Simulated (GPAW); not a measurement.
SiC (Moissanite):

```
Si C
1.0
     3.07600    0.00000    0.00000
    -1.53800    2.66389    0.00000
     0.00000    0.00000    5.04800
Si C
2 2
Cartesian
  1.5380 0.8880 2.5240
  0.0000 1.7759 0.0000
  1.5380 0.8880 4.4675
  0.0000 1.7759 1.9435
```

* Program: GPAW 26.7.0
* Task: relaxation of cell and atoms
* Functional: mBEEF
* Potentials or basis: GPAW PAW data sets (gpaw-data 1.2.1)
* Cutoff: 800 eV
* Basis: pw
* k mesh: 7 × 7 × 4
* Occupations: fermi-dirac, width 0.05 eV
* Spin: no spin polarisation

At the start: pressure 0.1 GPa; volume 10.34 Å³/atom.

Task: How do energy, volume and symmetry change on relaxing?

Result: Over 6 steps the energy falls by 9.4 meV/atom and the volume is 10.33 Å³/atom (-0.1 %); space group P6_3mc (No. 186, to 0.05 Å).

The path:
```csv
step,energy change (eV),largest force (eV/Å),pressure (GPa),volume (Å³)
1,0.0000,0.7904,0.07,41.36
2,-0.0279,0.4130,-0.14,41.37
3,-0.0373,0.0428,-0.17,41.36
4,-0.0374,0.0048,-0.15,41.35
5,-0.0374,0.0088,-0.12,41.35
6,-0.0375,0.0076,0.03,41.32
```

Final structure:
```
Si C
1.0
     3.07507    0.00000    0.00000
    -1.53753    2.66308    0.00000
     0.00000    0.00000    5.04614
Si C
2 2
Direct
  0.66667 0.33333 0.50450
  0.33333 0.66667 0.00450
  0.66667 0.33333 0.88050
  0.33333 0.66667 0.38050
```

Caveat: the real-space grid changes only in steps as the cell moves; the PAW data sets were made with another functional, which shifts forces and pressure a little.

The mBEEF cell relaxation behind this (4 atoms in its input) took 7.3 min of wall time on one thread of Intel Xeon Platinum 8488C (Sapphire Rapids). The host was shared with other jobs, which can slow a run.
